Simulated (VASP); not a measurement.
# Li2Se (Fm-3m) in VASP: reference runs

Aim: a first look at Li2Se with PBE, on the cell as given and on a disturbed one, and energy against volume gives the equilibrium volume and stiffness.

Program: VASP 6.6.1. These are calculated values, not measurements. Logs are shortened: lines on timing, memory, paths and dates and some standing lists are left out, and cuts for length are marked.

**1. The crystal as given**

It takes space group Fm-3m (No. 225, cubic). Conventional cell: a = 6.005 Å, b = 6.005 Å, c = 6.005 Å, α = 90.00°, β = 90.00°, γ = 90.00°. Around Se (site symmetry m-3m) lie 8 Li at 2.60 Å. Li (site symmetry -43m) has 4 Se at 2.60 Å as nearest neighbours.

**2. Single point, PBE**

Input file INCAR:

```
SYSTEM = Li2Se
PREC = Accurate
ENCUT = 520
EDIFF = 1E-7
ISMEAR = -1
SIGMA = 0.05
LREAL = .FALSE.
LASPH = .TRUE.
NELM = 80
ALGO = Normal
ISIF = 2
LWAVE = .FALSE.
LCHARG = .FALSE.
GGA = PE
NBANDS = 13
```

Input file KPOINTS:

```
Automatic mesh
0
G
  8 8 8
  0 0 0
```

Input file POSCAR:

```
Li2Se
1.0
    0.0000000000      3.0025000000      3.0025000000
    3.0025000000      0.0000000000      3.0025000000
    3.0025000000      3.0025000000      0.0000000000
Se Li
1 2
Direct
    0.0000000000      0.0000000000      0.0000000000
    0.7500000000      0.7500000000      0.7500000000
    0.2500000000      0.2500000000      0.2500000000
```

Potentials or basis: VASP PAW PBE potentials, release 64 (Se, Li_sv).

Run with:

```
> cat potpaw_PBE.64/Se/POTCAR potpaw_PBE.64/Li_sv/POTCAR > POTCAR
> mpirun -np 1 vasp_std > vasp.out
```

OUTCAR:

```text
SYSTEM = Li2Se
   PREC = Accurate
   ENCUT = 520
   EDIFF = 1E-7
   ISMEAR = -1
   LREAL = .FALSE.
   LASPH = .TRUE.
   NELM = 80
   ISIF = 2
   GGA = PE

 ion  position               nearest neighbor table
   1  0.000  0.000  0.000-   2 2.60   3 2.60   2 2.60   2 2.60   2 2.60   3 2.60   3 2.60   3 2.60

   2  0.750  0.750  0.750-   1 2.60   1 2.60   1 2.60   1 2.60
   3  0.250  0.250  0.250-   1 2.60   1 2.60   1 2.60   1 2.60

  LATTYP: Found a face centered cubic cell.
 ALAT       =     6.0050000000

  Lattice vectors:

 A1 = (   0.0000000000,   3.0025000000,   3.0025000000)
 A2 = (   3.0025000000,   0.0000000000,   3.0025000000)
 A3 = (   3.0025000000,   3.0025000000,   0.0000000000)

Analysis of symmetry for initial positions (statically):
=====================================================================
 Subroutine PRICEL returns:
 Original cell was already a primitive cell.

 Routine SETGRP: Setting up the symmetry group for a
 face centered cubic supercell.

 Subroutine GETGRP returns: Found 48 space group operations
 (whereof 48 operations were pure point group operations)
 out of a pool of 48 trial point group operations.

The static configuration has the point symmetry O_h .

Analysis of symmetry for dynamics (positions and initial velocities):
=====================================================================
 Subroutine PRICEL returns:
 Original cell was already a primitive cell.

 Routine SETGRP: Setting up the symmetry group for a
 face centered cubic supercell.

 Subroutine GETGRP returns: Found 48 space group operations
 (whereof 48 operations were pure point group operations)
 out of a pool of 48 trial point group operations.

The dynamic configuration has the point symmetry O_h .

 Subroutine INISYM returns: Found 48 space group operations
 (whereof 48 operations are pure point group operations),
 and found     1 'primitive' translations

----------------------------------------------------------------------------------------

                                     Primitive cell

  volume of cell :      54.1351

  direct lattice vectors                    reciprocal lattice vectors
     0.000000000  3.002500000  3.002500000    -0.166527893  0.166527893  0.166527893
     3.002500000  0.000000000  3.002500000     0.166527893 -0.166527893  0.166527893
     3.002500000  3.002500000  0.000000000     0.166527893  0.166527893 -0.166527893

  length of vectors
     4.246176221  4.246176221  4.246176221     0.288434772  0.288434772  0.288434772

  position of ions in fractional coordinates (direct lattice)
     0.000000000  0.000000000  0.000000000
     0.750000000  0.750000000  0.750000000
     0.250000000  0.250000000  0.250000000

  ion indices of the primitive-cell ions
   primitive index   ion index
                 1           1
                 2           2
                 3           3

----------------------------------------------------------------------------------------

 KPOINTS: Automatic mesh

Automatic generation of k-mesh.
 Grid dimensions read from file:
 generate k-points for:    8    8    8

 Generating k-lattice:

  Cartesian coordinates                     Fractional coordinates (reciprocal lattice)
    -0.020815987  0.020815987  0.020815987     0.125000000  0.000000000  0.000000000
     0.020815987 -0.020815987  0.020815987     0.000000000  0.125000000  0.000000000
     0.020815987  0.020815987 -0.020815987     0.000000000  0.000000000  0.125000000

  Length of vectors
     0.036054347  0.036054347  0.036054347

  Shift w.r.t. Gamma in fractional coordinates (k-lattice)
     0.000000000  0.000000000  0.000000000

 Subroutine IBZKPT returns following result:
 ===========================================

 Found     29 irreducible k-points:

 Following reciprocal coordinates:
            Coordinates               Weight
  0.000000  0.000000  0.000000      1.000000
  0.125000  0.000000  0.000000      8.000000
  0.250000  0.000000  0.000000      8.000000
  0.375000  0.000000  0.000000      8.000000
  0.500000  0.000000  0.000000      4.000000
  0.125000  0.125000  0.000000      6.000000
[... 21 lines left out ...]
 -0.375000  0.500000  0.125000     12.000000
 -0.250000  0.500000  0.250000      6.000000
   k-points           NKPTS =     29   k-points in BZ     NKDIM =     29   number of bands    NBANDS=     13
   number of dos      NEDOS =    301   number of ions     NIONS =      3
   total plane-waves  NPLWV =  32768
   dimension x,y,z NGX =    32 NGY =   32 NGZ =   32
   dimension x,y,z NGXF=    64 NGYF=   64 NGZF=   64
   ions per type =               1   2
   NGX,Y,Z   is equivalent  to a cutoff of  12.53, 12.53, 12.53 a.u.
   NGXF,Y,Z  is equivalent  to a cutoff of  25.06, 25.06, 25.06 a.u.
 SYSTEM =  Li2Se
   PREC   = accura    normal or accurate (medium, high low for compatibility)
   ISTART =      0    job   : 0-new  1-cont  2-samecut
   ICHARG =      2    charge: 1-file 2-atom 10-const
   ISPIN  =      1    spin polarized calculation?
   LNONCOLLINEAR =      F non collinear calculations
   LSORBIT =      F    spin-orbit coupling
   LASPH  =      T    aspherical Exc in radial PAW
   ENCUT  =  520.0 eV  38.22 Ry    6.18 a.u.   7.90  7.90  7.90*2*pi/ulx,y,z
   NELM   =     80;   NELMIN=  2; NELMDL= -5     # of ELM steps
   EDIFF  = 0.1E-06   stopping-criterion for ELM
   LREAL  =      F    real-space projection
   EDIFFG = 0.1E-05   stopping-criterion for IOM
   NSW    =      0    number of steps for IOM
   IBRION =     -1    ionic relax: 0-MD 1-quasi-New 2-CG
   NFREE  =      0    steps in history (QN), initial steepest desc. (CG)
   ISIF   =      2    stress and relaxation
   ISYM   =      2    0-nonsym 1-usesym 2-fastsym
   POTIM  = 0.5000    time-step for ionic-motion
   TEBEG  =    0.0;   TEEND  =   0.0 temperature during run
   PSTRESS=    0.0 pullay stress
   NELECT =      12.0000    total number of electrons
   NUPDOWN=      -1.0000    fix difference up-down
   EMIN   =  10.00;   EMAX   =-10.00  energy-range for DOS
   EFERMI =   0.00;   METHOD = LEGACY
   ISMEAR =    -1;   SIGMA  =   0.05  broadening in eV -4-tet -1-fermi 0-gaus
   EFERMI_NEDOS =   21; number of points for ismear=-14 and -15
   IALGO  =     38    algorithm
   IMIX   =      4    mixing-type and parameters
     AMIX     =   0.40;   BMIX     =  1.00
     AMIX_MAG =   1.60;   BMIX_MAG =  1.00
  volume/ion in A,a.u.               =      18.05       121.77
  Fermi-wavevector in a.u.,A,eV,Ry     =   0.990776  1.872296 13.355989  0.981637
  Thomas-Fermi vector in A             =   2.122471
   LORBIT       =      0    0 simple, 1 ext, 2 COOP (PROOUT), +10 PAW based schemes
   GGA     = PE    functional components
   LHFCALC =     F    Hartree Fock is set to
   AEXX    =    0.0000 exact exchange contribution
   IVDW    =     0    specifies the selected vdW correction
   LEPSILON=     F    determine dielectric tensor
   LRPA    =     F    only Hartree local field effects (RPA)
 non-spin polarized calculation
  energy-cutoff  :      520.00
  volume of cell :       54.14
 maximum number of plane-waves:      1475
   NGX = 15   NGY = 15   NGZ = 15

 number of electron      12.0000012 magnetization

 Free energy of the ion-electron system (eV)
  ---------------------------------------------------
  ext. energy  EPLUGINS =         0.00000000
  ---------------------------------------------------
  free energy    TOTEN  =       -11.13301274 eV

  energy without entropy =      -11.13301274  energy(sigma->0) =      -11.13301274

 E-fermi :   2.0181     XC(G=0):  -8.2614

 val. band max:        0.9969957911   @ k =   0.0000   0.0000   0.0000
 cond. band min:       3.9705330412   @ k =   0.5000   0.5000   0.0000
 fundamental gap:      2.9735372501
 Fermi energy:         2.0181475457

 k-point     1 :       0.0000    0.0000    0.0000
  band No.  band energies     occupation
      1     -43.7245      2.00000
      2     -43.7006      2.00000
      3     -10.3903      2.00000
      4       0.9970      2.00000
      5       0.9970      2.00000
      6       0.9970      2.00000
      7       4.3863      0.00000
      8       6.6156      0.00000
      9       6.6156      0.00000
     10       6.6156      0.00000
     11      11.5760      0.00000
     12      11.5760      0.00000
     13      11.9151      0.00000

 k-point     2 :       0.1250    0.0000    0.0000
  band No.  band energies     occupation
      1     -43.7235      2.00000
      2     -43.7014      2.00000
      3     -10.3419      2.00000
      4       0.3465      2.00000
      5       0.9050      2.00000
      6       0.9050      2.00000
      7       4.8751      0.00000
      8       6.8442      0.00000
      9       6.8442      0.00000
     10       6.9798      0.00000
     11      10.3769      0.00000
     12      10.3769      0.00000
     13      12.0144      0.00000

 k-point     3 :       0.2500    0.0000    0.0000
  band No.  band energies     occupation
      1     -43.7208      2.00000
      2     -43.7039      2.00000
      3     -10.2189      2.00000
      4      -0.7569      2.00000
      5       0.7074      2.00000
      6       0.7074      2.00000
      7       5.5260      0.00000
      8       7.1564      0.00000
      9       7.1564      0.00000
     10       7.8788      0.00000
     11      10.0257      0.00000
     12      10.0257      0.00000
     13      12.3697      0.00000

 k-point     4 :       0.3750    0.0000    0.0000
  band No.  band energies     occupation
      1     -43.7168      2.00000
      2     -43.7076      2.00000
      3     -10.0858      2.00000
      4      -1.5946      2.00000
      5       0.5362      2.00000
      6       0.5362      2.00000
      7       5.9515      0.00000
      8       7.0623      0.00000
      9       7.0623      0.00000
     10       8.6588      0.00000
     11      11.0401      0.00000
     12      11.0401      0.00000
     13      12.9817      0.00000

 k-point     5 :       0.5000    0.0000    0.0000
  band No.  band energies     occupation
      1     -43.7121      2.00000
      2     -43.7121      2.00000
      3     -10.0272      2.00000
      4      -1.9014      2.00000
      5       0.4714      2.00000
      6       0.4714      2.00000
      7       6.1096      0.00000
      8       6.9541      0.00000
      9       6.9541      0.00000
     10       8.9388      0.00000
     11      12.4857      0.00000
     12      12.4858      0.00000
     13      13.5705      0.00000
[... 337 lines left out ...]
 k-point    27 :      -0.2500    0.3750    0.1250
  band No.  band energies     occupation
      1     -43.7132      2.00000
      2     -43.7109      2.00000
      3      -9.9462      2.00000
      4      -1.2960      2.00000
      5      -0.7714      2.00000
      6      -0.1083      2.00000
      7       6.2196      0.00000
      8       7.1572      0.00000
      9       8.9343      0.00000
     10       9.9026      0.00000
     11      10.4596      0.00000
     12      10.5498      0.00000
     13      14.4397      0.00000

 k-point    28 :      -0.3750    0.5000    0.1250
  band No.  band energies     occupation
      1     -43.7148      2.00000
      2     -43.7092      2.00000
      3      -9.9138      2.00000
      4      -1.1716      2.00000
      5      -0.6077      2.00000
      6      -0.5852      2.00000
      7       4.7314      0.00000
      8       7.6770      0.00000
      9       9.3915      0.00000
     10      10.9035      0.00000
     11      11.5097      0.00000
     12      12.7281      0.00000
     13      12.8670      0.00000

 k-point    29 :      -0.2500    0.5000    0.2500
  band No.  band energies     occupation
      1     -43.7120      2.00000
      2     -43.7120      2.00000
      3      -9.9103      2.00000
      4      -0.8993      2.00000
      5      -0.8993      2.00000
      6      -0.7553      2.00000
      7       6.1470      0.00000
      8       7.3765      0.00000
      9       9.0333      0.00000
     10       9.0333      0.00000
     11      12.0664      0.00000
     12      12.0664      0.00000
     13      12.9929      0.00000

------------------------ aborting loop because EDIFF is reached ----------------------------------------

  FORCE on cell =-STRESS in cart. coord.  units (eV):
  Direction    XX          YY          ZZ          XY          YZ          ZX
  --------------------------------------------------------------------------------------
  -------------------------------------------------------------------------------------
  Total        0.0024295      0.0024295      0.0024295      0.0000000     -0.0000000      0.0000000
  in kB        0.0719024      0.0719024      0.0719024      0.0000000     -0.0000000      0.0000000
  external PRESSURE =       0.0719024 kB  Pullay stress =       0.0000000 kB

 VOLUME and BASIS-vectors are now :
 -----------------------------------------------------------------------------
  energy-cutoff  :      520.00
  volume of cell :       54.14
      direct lattice vectors                 reciprocal lattice vectors
     0.000000000  3.002500000  3.002500000    -0.166527893  0.166527893  0.166527893
     3.002500000  0.000000000  3.002500000     0.166527893 -0.166527893  0.166527893
     3.002500000  3.002500000  0.000000000     0.166527893  0.166527893 -0.166527893

 POSITION                                       TOTAL-FORCE (eV/Angst)
 -----------------------------------------------------------------------------------
      0.00000      0.00000      0.00000        -0.000000     -0.000000     -0.000000
      4.50375      4.50375      4.50375        -0.000000     -0.000000     -0.000000
      1.50125      1.50125      1.50125         0.000000      0.000000      0.000000
 -----------------------------------------------------------------------------------
    total drift:                                0.000000     -0.000000      0.000000

  FREE ENERGIE OF THE ION-ELECTRON SYSTEM (eV)
  ---------------------------------------------------
  free  energy   TOTEN  =       -11.1330127417 eV

  energy  without entropy=      -11.1330127417  energy(sigma->0) =      -11.13301274
```

Run time: 12 s. Hardware: 1 thread of Intel Xeon Platinum 8488C (Sapphire Rapids), shared host; peak memory 0.17 GiB.

What came out:

* Free energy: -11.1330 eV
* Band gap on the k mesh: 2.97 eV, indirect (least direct gap 3.39 eV)

Levels at points of the mesh, in eV from the valence-band top:
| k point | band 2 | band 3 | band 4 | band 5 | band 6 | band 7 | band 8 | band 9 | band 10 | band 11 |
| --- | --- | --- | --- | --- | --- | --- | --- | --- | --- | --- |
| (0.00, 0.00, 0.00) | -44.70 | -11.39 | 0.00 | 0.00 | 0.00 | 3.39 | 5.62 | 5.62 | 5.62 | 10.58 |
| (0.50, 0.00, 0.00) | -44.71 | -11.02 | -2.90 | -0.53 | -0.53 | 5.11 | 5.96 | 5.96 | 7.94 | 11.49 |
| (0.50, 0.50, 0.00) | -44.70 | -10.91 | -2.27 | -1.44 | -1.44 | 2.97 | 6.18 | 10.31 | 10.31 | 11.40 |

Caveat: the cutoff is under 1.25 times the usual one of these potentials, so pressure, stress and relaxed cells hold a basis-set (Pulay) error. A k mesh can miss the band edges.

**3. Single point, PBE (atoms moved at random, drawn with an rms of 0.05 Å)**

Input file INCAR:

```
SYSTEM = Li2Se
  PREC = Accurate
  ENCUT = 520
  EDIFF = 1E-7
  ISMEAR = -1
  SIGMA = 0.05
  LREAL = .False.
  LASPH = .True.
  NELM = 80
  ALGO = Normal
  ISIF = 2
  LWAVE = .False.
  LCHARG = .False.
  GGA = PE
  NBANDS = 13
```

Input file KPOINTS:

```
regular mesh
0
Gamma
  8 8 8
  0 0 0
```

Input file POSCAR:

```
Li2Se
1.0
    0.0000000000      3.0025000000      3.0025000000
    3.0025000000      0.0000000000      3.0025000000
    3.0025000000      3.0025000000      0.0000000000
Se Li
1 2
Direct
   -0.0024310000     -0.0091970000      0.0037410000
    0.7522210000      0.7546680000      0.7480550000
    0.2524520000      0.2424120000      0.2613360000
```

Potentials or basis: VASP PAW PBE potentials, release 64 (Se, Li_sv).

Run with:

```
> cat potpaw_PBE.64/Se/POTCAR potpaw_PBE.64/Li_sv/POTCAR > POTCAR
> mpirun -np 1 vasp_std > vasp.out
```

OUTCAR:

```text
SYSTEM = Li2Se
   PREC = Accurate
   ENCUT = 520
   EDIFF = 1E-7
   ISMEAR = -1
   LREAL = .False.
   LASPH = .True.
   NELM = 80
   ISIF = 2
   GGA = PE

 ion  position               nearest neighbor table
   1  0.998  0.991  0.004-   2 2.56   3 2.57   2 2.58   3 2.58   3 2.60   2 2.62   2 2.65   3 2.65

   2  0.752  0.755  0.748-   1 2.56   1 2.58   1 2.62   1 2.65
   3  0.252  0.242  0.261-   1 2.57   1 2.58   1 2.60   1 2.65

  LATTYP: Found a face centered cubic cell.
 ALAT       =     6.0050000000

  Lattice vectors:

 A1 = (   0.0000000000,   3.0025000000,   3.0025000000)
 A2 = (   3.0025000000,   0.0000000000,   3.0025000000)
 A3 = (   3.0025000000,   3.0025000000,   0.0000000000)

Analysis of symmetry for initial positions (statically):
=====================================================================
 Subroutine PRICEL returns:
 Original cell was already a primitive cell.

 Routine SETGRP: Setting up the symmetry group for a
 face centered cubic supercell.

 Subroutine GETGRP returns: Found  1 space group operations
 (whereof  1 operations were pure point group operations)
[... 208 lines left out ...]
      8       6.6072      0.00000
      9       6.6210      0.00000
     10       6.6349      0.00000
     11      11.5515      0.00000
     12      11.5609      0.00000
     13      11.8364      0.00000
[... 610 lines left out ...]
  band No.  band energies     occupation
      1     -43.7178      2.00000
      2     -43.7065      2.00000
      3     -10.0973      2.00000
      4      -1.3047      2.00000
      5       0.3284      2.00000
      6       0.3637      2.00000
      7       5.9364      0.00000
      8       7.1926      0.00000
      9       7.5918      0.00000
     10       8.0393      0.00000
     11      10.2564      0.00000
     12      11.9307      0.00000
     13      13.1325      0.00000

 [... further k-points ...]

------------------------ aborting loop because EDIFF is reached ----------------------------------------

  FORCE on cell =-STRESS in cart. coord.  units (eV):
  Direction    XX          YY          ZZ          XY          YZ          ZX
  --------------------------------------------------------------------------------------
  -------------------------------------------------------------------------------------
  Total        0.0163820      0.0213223      0.0159926      0.0463050      0.0028267     -0.0338609
  in kB        0.4848398      0.6310518      0.4733154      1.3704371      0.0836581     -1.0021438
  external PRESSURE =       0.5297356 kB  Pullay stress =       0.0000000 kB

 VOLUME and BASIS-vectors are now :
 -----------------------------------------------------------------------------
  energy-cutoff  :      520.00
  volume of cell :       54.14
      direct lattice vectors                 reciprocal lattice vectors
     0.000000000  3.002500000  3.002500000    -0.166527893  0.166527893  0.166527893
     3.002500000  0.000000000  3.002500000     0.166527893 -0.166527893  0.166527893
     3.002500000  3.002500000  0.000000000     0.166527893  0.166527893 -0.166527893

 POSITION                                       TOTAL-FORCE (eV/Angst)
 -----------------------------------------------------------------------------------
      2.98612      3.00643      5.97009         0.080110      0.060476      0.115796
      4.51193      4.50458      4.52443        -0.037212      0.024102     -0.113711
      1.51250      1.54265      1.48583        -0.042899     -0.084578     -0.002085
 -----------------------------------------------------------------------------------
    total drift:                               -0.000142     -0.000000     -0.000344

  FREE ENERGIE OF THE ION-ELECTRON SYSTEM (eV)
  ---------------------------------------------------
  free  energy   TOTEN  =       -11.1270872667 eV

  energy  without entropy=      -11.1270872666  energy(sigma->0) =      -11.12708727
```

Run time: 2.4 min. Hardware: 1 thread of Intel Xeon Platinum 8488C (Sapphire Rapids), shared host; peak memory 0.3 GiB.

Results:

```yaml
Free_energy: -11.1271 eV
Largest_force: 0.153 eV/Å
Band_gap_on_the_k_mesh: 2.93 eV, indirect (least direct gap 3.35 eV)
```

Forces in eV/Å, atoms in the order of the input:
```
Se   0.080  0.060  0.116
Li  -0.037  0.024 -0.114
Li  -0.043 -0.085 -0.002
```

Caveat: the cutoff is under 1.25 times the usual one of these potentials, so pressure, stress and relaxed cells hold a basis-set (Pulay) error.

(Continued in part 2 of 2.)
